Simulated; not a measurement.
# YPt$_{3}$: frozen-core PAW against all-electron methods

```yaml
crystal:
  lattice:
    - [4.07610, 0.00000, 0.00000]
    - [0.00000, 4.07610, 0.00000]
    - [0.00000, 0.00000, 4.07610]
  atoms:
    - { symbol: Y, position: [0.00000, 0.00000, 0.00000] }
    - { symbol: Pt, position: [0.00000, 0.50000, 0.50000] }
    - { symbol: Pt, position: [0.50000, 0.00000, 0.50000] }
    - { symbol: Pt, position: [0.50000, 0.50000, 0.00000] }
```

Atoms are numbered in the order listed.

The cell comes from COD entry 1538851, which wasn't checked; take it as a given geometry.

Spin polarisation is left out, and whether a magnetic state lies lower isn't shown here.

No spin–orbit coupling, which matters for the heavy atoms here.

All numbers are computed: DFT, PBE, PAW with the program's default frozen-core files, scalar-relativistic; DFT, PBE, all-electron PAW with datasets made for the crystal, scalar-relativistic; DFT, PBE, all-electron LAPW, scalar-relativistic.

For PAW: a Γ-centred 8×8×8 k mesh, Fermi–Dirac smearing of 0.08 eV, cutoff 420 eV, no spin polarisation. The crystal-made all-electron datasets (AE datasets) take a cutoff of 260 eV at this cell. LAPW targets a basis error of 0.5 meV/atom. The runs share mesh, smearing and spin set-up. Plane-wave (PAW) pressures include the program's estimate of the Pulay term.

Stress and pressure are positive in compression.

Spin–orbit coupling is left out, which moves gradients at and beside heavy atoms by some per cent and at worst by a factor of two.

In a metal, gradients converge slowly with the k mesh: the values move by tens of per cent from one mesh to another, at times in sign, so only the comparison on one mesh counts.

Levels count from the Fermi level.

```csv
quantity,PAW,AE datasets,LAPW
pressure (GPa),6.52,6.51,6.50
highest filled level at Γ (eV),-0.119,-0.118,-0.118
lowest empty level at Γ (eV),0.358,0.358,0.358
highest filled level at X (eV),-0.808,-0.808,-0.808
lowest empty level at X (eV),0.361,0.362,0.362
field gradient Vzz at Pt2 (10²¹ V/m²),-7.38,-7.46,–
```

PAW's pressure differs from the LAPW value by about 0.01 GPa or less. Datasets made for the crystal and LAPW share parts of one code, so their agreement isn't an independent check.

Cost: 3 timed runs behind this (inputs of 4 atoms) needed 27 s to 2.5 min of wall time each, on one thread (processor not recorded). The program was a development build.
